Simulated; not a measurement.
**EuGe2: the effect of Hubbard term**

Crystal: EuGe2.

```
Eu Ge
1.0
     4.35825    0.00000    0.00000
    -2.17913    3.77436    0.00000
     0.00000    0.00000    4.29063
Eu Ge
1 2
Direct
  0.00000 0.00000 0.00000
  0.33333 0.66667 0.48427
  0.66667 0.33333 0.51573
```

The cell comes from a database or a generator and needn't be the stable form of this composition.

Alike in all runs:

* Program: an electronic-structure code
* Task: density of states
* Functional: r2SCAN
* Potentials or basis: built-in PAW
* Cutoff: 500 eV (not typed: the program's choice for these potentials)
* k mesh: 5 × 5 × 5
* Occupations: fermi-dirac, width 0.05 eV
* Spin: collinear spin, ferromagnetic start
* Starting moments: [7.0, 0.0, 0.0] μB
* Hubbard projectors: ortho-atomic (the default)
* Double counting: fll (the default)

```tsv
Hubbard term	pressure (GPa)	moment (μB)
none	?	?
Eu f U = 2 eV	1.0	6.98
Eu f U = 3 eV	1.4	7.00
Eu f U = 4 eV	1.7	7.02
```

Problem. What does the run with Hubbard term none give?

Solution. Pressure 0.2 GPa; moment 6.88 μB.

Worked out: A straight line through the other rows of the pressure, of slope 0.35 GPa per eV, extrapolates to 0.3 GPa, against the run's 0.2. A straight line through the other rows of the moment, of slope 0.02 μB per eV, extrapolates to 6.94 μB, against the run's 6.88.

Caveats: the magnetic or orbital state may not be the lowest; spin-orbit coupling is left out, which moves the levels of the heavy elements; the PAW data sets come from PBE, with cores solved anew for the run's functional, which leaves a small shift of forces and pressure; without U or exact exchange the f levels are misplaced, which can close gaps and shift moments and volumes (some runs).

Cost: 4 timed runs behind this (inputs of 3 atoms) needed 17 to 20 s of wall time each, on 2 threads of Intel Xeon Platinum 8488C (Sapphire Rapids). Launch command: `dft run input.yaml --threads 2 --pin off --max-ram 5632MiB --backend cpu --events-out ev --progress --plain --runs-dir out`. The hosts were shared, and the program was a development build.
